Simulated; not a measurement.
# V$_{3}$Sn, single point

The cell (8 atoms) is V$_{3}$Sn as a measured crystal structure (space group Pm-3n). Source: COD entry 1527071; it may be a high-temperature, high-pressure or metastable form.

Theory: DFT, PBE, PAW, plane waves, scalar-relativistic.

The input:

```yaml
crystal:
  lattice:
    - [4.975, 0.0, 0.0]
    - [0.0, 4.975, 0.0]
    - [0.0, 0.0, 4.975]
  atoms:
    - { symbol: V, position: [0.25, 0.0, 0.5], spin: 2.0 }
    - { symbol: V, position: [0.5, 0.75, 0.0], spin: 2.0 }
    - { symbol: V, position: [0.75, 0.0, 0.5], spin: 2.0 }
    - { symbol: V, position: [0.5, 0.25, 0.0], spin: -2.0 }
    - { symbol: V, position: [0.0, 0.5, 0.75], spin: 2.0 }
    - { symbol: V, position: [0.0, 0.5, 0.25], spin: -2.0 }
    - { symbol: Sn, position: [0.0, 0.0, 0.0] }
    - { symbol: Sn, position: [0.5, 0.5, 0.5] }
magnetization:
  spin_polarized: true
hamiltonian:
  xc: pbe
  pseudopotentials: { kind: paw }
basis:
  ecutwfc: 420
kpoints:
  mp_grid: { grid: [5, 5, 5] }
scf:
  occupations: { method: gaussian, width: 0.05 }
  lower_state_search: "off"
output:
  forces: true
  stress: true
```

The run was started with:
```sh
dft run input.yaml --threads 2 --pin off --max-ram 5120MiB --backend cpu --events-out ev --progress --plain --runs-dir out
```

Program output, abridged:

```
Pseudopotentials: kind: paw
Pseudopotential: V, paw, valence charge 13, recommended cutoff 420 eV (normal), V.paw
Pseudopotential: Sn, paw, valence charge 14, recommended cutoff 420 eV (normal), Sn.paw
Functional definition: PBE
Crystal: 8 atoms, lattice volume = 123.134 Å³
Basis set: ecut = 420 eV, 2469 PW (Γ), exchange–correlation on 72×72×72 points (8 copies of the dense FFT grid, shifted against one another)
Bands: 71, of which v1, the nominal top of the filled ones, is band 53 counted from 1 (52 counted from 0)
Symmetry: 4 space group operations
Space group: Ama2 (ITA 40), of the structure as read, at distance tolerance 5.0e-5 Å
Magnetic group: BNS 40.203 (UNI 301), of the structure as read, at distance tolerance 5.0e-5 Å
k-points: 27 of 125 (time reversal used)
Non-local potential: V, projectors of the file, l = 0: 3, l = 1: 2, l = 2: 3, l = 3: 1
Non-local potential: Sn, projectors of the file, l = 0: 2, l = 1: 2, l = 2: 2, l = 3: 2
Initial density: superposition of atomic densities (chi_scale 0.1, normalization cell)
Starting moments: Σ|m| = 12 μB on 6 of 8 sites
Initial wavefunctions: pseudopotential atomic-orbital guess
Functional: x = pbe(κ = 0.804, μ = 0.2195149727645171), c = pbe(β = 0.06672455060314922)
SCF iter   1: F=—  HF=-29522.804167 eV  |F-HF|=—  |Δ(HF+E_count)|=         —  Δρ=7.85e-2 (↑7.85e-2 ↓5.91e-2)  dr2=3.60e0  dr2_m=4.66e0  M=2.260 μB ∫|m|=7.350 μB  β_m=0.30  ethr=3.10e-3  ⟨swp⟩=5.7  Hψ=13350  notcnv=0  defer=13
preconditioner: auto → Kerker (q_TF=auto, 2.661 Å⁻¹)  [metal: Δε(μ)=0.009 eV  Ē_g=10.450 eV  σ=0.050 eV  W_gap=0.10  n_scr=32 (ndim 8)  ℏωp=25.5 eV  f_vac=0.000  D(μ)=7.98/eV (n_scr^D=80)]
spin=Collinear: Kerker preconditioning applied to the charge; magnetization (m = ρ↑ − ρ↓) channel mixes plain (no charge-response kernel on spin).
SCF iter   2: F=—  HF=-29522.775915 eV  |F-HF|=—  |Δ(HF+E_count)|=   2.83e-2  Δρ=5.45e-2 (↑5.04e-2 ↓5.45e-2)  dr2=1.81e0  dr2_m=2.74e0  M=2.185 μB ∫|m|=6.902 μB  β_m=0.30  ethr=3.10e-3  ⟨swp⟩=2.0  Hψ=4810  notcnv=0  defer=582
SCF iter   3: F=—  HF=-29522.836356 eV  |F-HF|=—  |Δ(HF+E_count)|=   6.04e-2  Δρ=4.53e-2 (↑4.53e-2 ↓3.23e-2)  dr2=1.20e0  dr2_m=1.55e0  M=2.041 μB ∫|m|=6.704 μB  β_m=0.30  ethr=1.71e-3  ⟨swp⟩=2.2  Hψ=4241  notcnv=0  defer=582
SCF iter   4: F=—  HF=-29522.860037 eV  |F-HF|=—  |Δ(HF+E_count)|=   2.37e-2  Δρ=3.26e-2 (↑2.73e-2 ↓3.26e-2)  dr2=2.66e-1  dr2_m=9.70e-1  M=1.952 μB ∫|m|=6.324 μB  β_m=0.30  ethr=1.13e-3  ⟨swp⟩=2.6  Hψ=4797  notcnv=0  defer=583
SCF iter   5: F=—  HF=-29522.936192 eV  |F-HF|=—  |Δ(HF+E_count)|=   7.62e-2  Δρ=2.64e-2 (↑2.64e-2 ↓2.55e-2)  dr2=1.18e-1  dr2_m=7.43e-1  M=1.799 μB ∫|m|=5.858 μB  β_m=0.30  ethr=2.51e-4  ⟨swp⟩=2.3  Hψ=5488  notcnv=0  defer=609
SCF iter   6: F=—  HF=-29523.018199 eV  |F-HF|=—  |Δ(HF+E_count)|=   8.20e-2  Δρ=2.24e-2 (↑2.24e-2 ↓2.16e-2)  dr2=1.11e-2  dr2_m=5.42e-1  M=1.700 μB ∫|m|=5.483 μB  β_m=0.30  ethr=1.11e-4  ⟨swp⟩=2.1  Hψ=4431  notcnv=0  defer=630
SCF iter   7: F=—  HF=-29523.083250 eV  |F-HF|=—  |Δ(HF+E_count)|=   6.51e-2  Δρ=1.91e-2 (↑1.83e-2 ↓1.91e-2)  dr2=8.80e-3  dr2_m=3.93e-1  M=1.623 μB ∫|m|=5.160 μB  β_m=0.30  ethr=1.04e-5  ⟨swp⟩=2.0  Hψ=5600  notcnv=0  defer=630
SCF iter   8: F=—  HF=-29523.133405 eV  |F-HF|=—  |Δ(HF+E_count)|=   5.02e-2  Δρ=1.64e-2 (↑1.64e-2 ↓1.49e-2)  dr2=1.13e-2  dr2_m=2.76e-1  M=1.574 μB ∫|m|=4.907 μB  β_m=0.30  ethr=8.30e-6  ⟨swp⟩=2.3  Hψ=6258  notcnv=0  defer=630
[... 11 iterations left out ...]
SCF iter  20: F=—  HF=-29523.390785 eV  |F-HF|=—  |Δ(HF+E_count)|=   4.66e-4  Δρ=7.21e-4 (↑7.21e-4 ↓2.60e-4)  dr2=7.03e-4  dr2_m=2.30e-4  M=1.345 μB ∫|m|=1.362 μB  β_m=0.96  ethr=3.99e-7  ⟨swp⟩=2.0  Hψ=6125  notcnv=0  defer=643
SCF iter  21: F=—  HF=-29523.391041 eV  |F-HF|=—  |Δ(HF+E_count)|=   2.57e-4  Δρ=2.23e-4 (↑2.23e-4 ↓2.11e-4)  dr2=2.12e-5  dr2_m=4.69e-5  M=1.348 μB ∫|m|=1.365 μB  β_m=0.98  ethr=3.99e-7  ⟨swp⟩=2.4  Hψ=5265  notcnv=0  defer=643
SCF iter  22: F=—  HF=-29523.391087 eV  |F-HF|=—  |Δ(HF+E_count)|=   4.54e-5  Δρ=1.84e-4 (↑1.66e-4 ↓1.84e-4)  dr2=1.42e-4  dr2_m=1.41e-5  M=1.358 μB ∫|m|=1.376 μB  β_m=0.98  ethr=2.00e-8  ⟨swp⟩=2.2  Hψ=6672  notcnv=0  defer=662
SCF iter  23: F=—  HF=-29523.391143 eV  |F-HF|=—  |Δ(HF+E_count)|=   5.61e-5  Δρ=4.11e-4 (↑4.11e-4 ↓3.37e-4)  dr2=1.14e-3  dr2_m=5.21e-6  M=1.350 μB ∫|m|=1.368 μB  β_m=0.67  ethr=2.00e-8  ⟨swp⟩=2.5  Hψ=6325  notcnv=0  defer=662  recentre
SCF iter  24: F=—  HF=-29523.391091 eV  |F-HF|=—  |Δ(HF+E_count)|=   5.15e-5  Δρ=5.48e-5 (↑2.99e-5 ↓5.48e-5)  dr2=2.39e-6  dr2_m=1.58e-6  M=1.352 μB ∫|m|=1.369 μB  β_m=0.84  ethr=2.00e-8  ⟨swp⟩=2.3  Hψ=5989  notcnv=0  defer=662
SCF iter  25: F=—  HF=-29523.391093 eV  |F-HF|=—  |Δ(HF+E_count)|=   1.45e-6  Δρ=2.84e-5 (↑2.84e-5 ↓2.35e-5)  dr2=4.45e-6  dr2_m=1.89e-7  M=1.350 μB ∫|m|=1.368 μB  β_m=0.92  ethr=2.25e-9  ⟨swp⟩=2.0  Hψ=4250  notcnv=0  defer=662
SCF iter  26: F=—  HF=-29523.391094 eV  |F-HF|=—  |Δ(HF+E_count)|=   9.52e-7  Δρ=5.00e-5 (↑4.97e-5 ↓5.00e-5)  dr2=1.98e-5  dr2_m=1.57e-7  M=1.351 μB ∫|m|=1.368 μB  β_m=0.67  ethr=2.25e-9  ⟨swp⟩=2.1  Hψ=4617  notcnv=0  defer=662  recentre
iter 27 did not close the SCF: its close was put off for a magnetic moment that had not settled (scf_convergence_deferred on its scf_iter line)
SCF iter  27: F=-29523.391093 eV  HF=-29523.391093 eV  |F-HF|=4.81e-8  |Δ(HF+E_count)|=   7.88e-7  Δρ=5.60e-6 (↑5.53e-6 ↓5.60e-6)  dr2=9.29e-8  dr2_m=2.14e-8  M=1.350 μB ∫|m|=1.367 μB  β_m=0.83  ethr=9.43e-11  ⟨swp⟩=2.9  Hψ=11366  notcnv=0
iter 28 did not close the SCF: its close was put off for a magnetic moment that had not settled (scf_convergence_deferred on its scf_iter line)
SCF iter  28: F=-29523.391093 eV  HF=-29523.391093 eV  |F-HF|=7.57e-10  |Δ(HF+E_count)|=   5.15e-8  Δρ=1.33e-6 (↑1.15e-6 ↓1.33e-6)  dr2=3.11e-9  dr2_m=1.22e-9  M=1.350 μB ∫|m|=1.367 μB  β_m=0.92  ethr=8.77e-11  ⟨swp⟩=2.0  Hψ=10559  notcnv=0
SCF iter  29: F=-29523.391093 eV  HF=-29523.391093 eV  |F-HF|=1.03e-9  |Δ(HF+E_count)|=   3.41e-9  Δρ=5.98e-7 (↑5.98e-7 ↓5.78e-7)  dr2=1.28e-9  dr2_m=8.51e-11  M=1.350 μB ∫|m|=1.367 μB  ethr=2.93e-12  ⟨swp⟩=1.0  Hψ=10112  notcnv=0
SCF 1 converged in 29 iterations: F = -29523.391093 eV  dr2 = 1.28e-9
  greatest PAW one-centre occupation: 1.000 electrons in one spin orbital (limit 2), on the V atom at site 4 (counted from 0), in its partial waves of l = 0
SCF converged after 29 iterations
Magnetization: 1.3499 μB (53.6749 up, 52.3251 down)
Absolute magnetization: 1.3672 μB (∫|ρ↑−ρ↓|, with the PAW one-centre terms)
Spin contamination: 0.0013 ħ² per cell (⟨S²⟩ above its minimum at these occupations)
Per-site moments (μB) at R_I (Å): [(0.1730, 1.0260), (0.1730, 1.0260), (0.1730, 1.0260), (0.1730, 1.0260), (0.1730, 1.0260), (0.1730, 1.0260), (-0.0008, 1.1472), (-0.0008, 1.1472)]
Free energy (F): -29523.391093 eV
Harris-Foulkes:  -29523.391093 eV  (|F-HF|=1.03e-9)
Internal energy: -29523.377684 eV  (E = F + TS)
E sigma→0 (E₀):  -29523.384389 eV
Entropy (-TS):   -0.013409 eV (-1.676 meV/atom)
Fermi energy:    15.846016 eV
--- Per-component energies (eV) ---
  E_band       = -948.755559
  E_kinetic    = 2394.793645
  E_local      = -6801.955486  (includes V_loc(G=0)·N_el)
  E_nonlocal   = -333.761810
  E_hartree    = 3444.474548
  E_xc         = -1547.481149
  E_vxc        = -1184.875341  (∫ρ·V_xc dr)
  E_paw        = -14958.393740  (= ΣΔE_a)
  E_vpaw       = -1911.904479  (= ΣTr[D̂ρ^β])
  E_aug_tail   = 0.001572  (compensation charges beyond the density's cutoff)
  E_ewald      = -11721.055264
  E_smearing   = -0.013409  (= −TS)
  E_closure    = 0.000000  (closes the sum)
  Σ components = -29523.391093   (vs F -29523.391093, Δ=0.00e0)
--- Forces (eV/Å), atoms counted from 1 ---
  atom   1  V      0.00000000     0.00000095    -0.00000095
  atom   2  V      0.00000000    -0.00000115     0.00000149
  atom   3  V      0.00000000     0.00000095    -0.00000095
  atom   4  V      0.00000000     0.00000087    -0.00000037
  atom   5  V     -0.00000000    -0.00000149     0.00000115
  atom   6  V     -0.00000000     0.00000037    -0.00000087
  atom   7  Sn     0.00000000     0.00000070     0.00000080
  atom   8  Sn     0.00000000    -0.00000080    -0.00000070
  max |Σ_I F_I| component: 3.81e-7 eV/Å
--- Stress (GPa, compression-positive) ---
       -1.160277       0.000000       0.000000
        0.000000      -1.160273      -0.000002
        0.000000      -0.000002      -1.160273
  P = ⅓ Tr σ = -1.1603 GPa (-11.603 kbar)
```

Among 13 converged runs of this cell from various starts and settings, this end is the lowest found. Sign patterns typed on V1 V2 V3 V4 V5 V6: ++++++, ++---+, +++-+-, +-+---, 0000+0; other orders that fit weren't typed.

The log names the space group Ama2, not the crystal's Pm-3n, as the starting moments make like atoms unequal.

A small moment in a metal is sensitive to the mesh and the smearing. The mesh is too coarse to rank close states of a metal with certainty: differences of some tens of meV/atom may change, at times in sign. The program warns that the starting moments weren't kept.

The run took 72 s on 2 threads of Arm Neoverse V2 (shared host), peak memory 0.63 GiB.
